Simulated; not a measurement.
YS: strain and displacement

```xyz
2
Lattice="0.0000 2.7625 2.7625 2.7625 0.0000 2.7625 2.7625 2.7625 0.0000" Properties=species:S:1:pos:R:3 pbc="T T T"
Y     2.7625    2.7625    2.7625
S     0.0000    0.0000    0.0000
```

Atom numbers follow the list: Y1, S2.

The cell is the one relaxed in the Materials Project (mp-1534), not relaxed further here; entries there can be hypothetical.

Spin polarisation is left out, and whether a magnetic state lies lower isn't shown here.

These are results of DFT, LDA, all-electron LAPW, scalar-relativistic, not measurements.

The runs use a Γ-centred 10×10×10 k mesh, Fermi–Dirac smearing of 0.03 eV, basis error target 0.25 meV/atom, no spin polarisation.

The unchanged cell is at -5.71 GPa.

In a metal, stresses and small energies carry noise from the k mesh.

x, y and z are the Cartesian axes of the cell as listed; fractional coordinates follow a strain, and an engineering shear is twice the off-diagonal strain component.

**Question.** With this change (equal xy, yz and zx engineering shear strains of +1.5 %), what becomes of the energy and stress?

**Answer.** Energy change under 1 meV/atom; stress change (xx, yy, zz, yz, xz, xy) 0.01, 0.01, 0.01, -0.29, -0.29, -0.29 GPa, compression positive.

**Question.** With this change (z strained by +2 % at fixed volume), what becomes of the energy and stress?

**Answer.** Energy change +6 meV/atom; stress change (xx, yy, zz, yz, xz, xy) 1.89, 1.89, -3.16, 0.00, 0.00, 0.00 GPa, compression positive.

**Question.** With this change (atom 1 (Y) moved by (0.0300, 0.0000, 0.0000) Å), what becomes of the energy and stress and forces?

**Answer.** Energy change +1 meV/atom; stress change (xx, yy, zz, yz, xz, xy) 0.12, 0.00, 0.00, 0.00, 0.00, 0.00 GPa, compression positive; change of the force on Y1 (-0.193, 0.000, 0.000) eV/Å.

**Question.** What force constant does this one finite step give for Y1 along its displacement (all its periodic images move with it)?

**Answer.** k = −ΔF·u/|u|² = 6.42 eV/Å², so the force pulls the atom back.

Cost: 4 timed runs behind this (inputs of 2 atoms) took 15 to 38 s of wall time each, on one thread (processor not recorded). The program was a development build.
